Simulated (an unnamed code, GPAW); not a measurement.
This is a calculation of BiO for GPAW 26.7.0 (ASE script). The cell comes from a database or a generator and needn't be the stable form of this composition.

run.py

```python
from ase import Atoms
from ase.dft.bandgap import bandgap
from ase.io import write
from ase.units import GPa
from gpaw import GPAW, PW, setup_paths

setup_paths.insert(0, '.')

atoms = Atoms(['Bi', 'O'],
              cell=[[1.9998985427, 1.154641962, 3.1223286876],
                    [-1.9998985427, 1.154641962, 3.1223286876],
                    [0.0, -2.309283924, 3.1223286876]],
              scaled_positions=[[0.007272, 0.007272, 0.007272],
                                [0.267728, 0.267728, 0.267728]],
              pbc=True)

calc = GPAW(mode=PW(800),
            xc='PBEsol',
            kpts={'size': (8, 8, 8), 'gamma': True},
            occupations={'name': 'fermi-dirac', 'width': 0.05},
            nbands=20,
            convergence={'density': 1e-05, 'energy': 1e-05},
            maxiter=150,
            txt='gpaw.txt')
atoms.calc = calc
energy = atoms.get_potential_energy()
forces = atoms.get_forces()
stress = atoms.get_stress()
calc.write('gs.gpw')
write('result.traj', atoms)
print(f'Energy: {energy:.6f} eV')
print('Forces (eV/A):')
print(forces.round(4))
print('Stress (GPa):', (stress / GPa).round(3))
print('Fermi level:', round(calc.get_fermi_level(), 4), 'eV')
print(f'Gap: {bandgap(calc)[0]:.4f} eV, direct: {bandgap(calc, direct=True)[0]:.4f} eV')
```

Potentials or basis: PAW data sets generated in the run's folder for this functional, pw.

Launch:

```console
$ gpaw-setup -f PBEsol Bi O
$ OMP_NUM_THREADS=1 python run.py
```

Task: Set up the same calculation for the unnamed code. Potentials or basis there: all-electron LAPW, scalar-relativistic.

Result: As run (cutoffs and basis follow the program's own potentials, and thresholds, step limits or extra output files can differ):

Contents of input.yaml:

```yaml
crystal:
  lattice:
    - [1.9998985427, 1.154641962, 3.1223286876]
    - [-1.9998985427, 1.154641962, 3.1223286876]
    - [0.0, -2.309283924, 3.1223286876]
  atoms:
    - { symbol: Bi, position: [0.007272, 0.007272, 0.007272] }
    - { symbol: O, position: [0.267728, 0.267728, 0.267728] }
kpoints:
  mp_grid: { grid: [8, 8, 8] }
scf:
  occupations: { method: fermi_dirac, width: 0.05 }
hamiltonian:
  xc: pbesol
  pseudopotentials: { kind: all_electron, lapw: { basis_error: 0.001 } }
output:
  forces: true
  stress: true
  eigenvalues: true
  populations: true
```

Potentials or basis: all-electron LAPW, scalar-relativistic.

Launch:

```console
$ dft run input.yaml --threads 1 --pin off --max-ram 3072MiB --backend cpu --events-out ev --progress --plain --runs-dir out
```

Both were run:

|  | GPAW | unnamed code |
| --- | --- | --- |
| Pressure | -3.2 GPa | -2.9 GPa |

Where the unnamed code's input types no cutoff or centring, it takes its own default and a Γ-centred mesh.

Pressure is positive in compression.

Wall-clock times with 2 atoms in the input: PBEsol single point in the unnamed code, 51 s on one thread of Arm Neoverse V1. The hosts were shared, and the unnamed code was a development build.
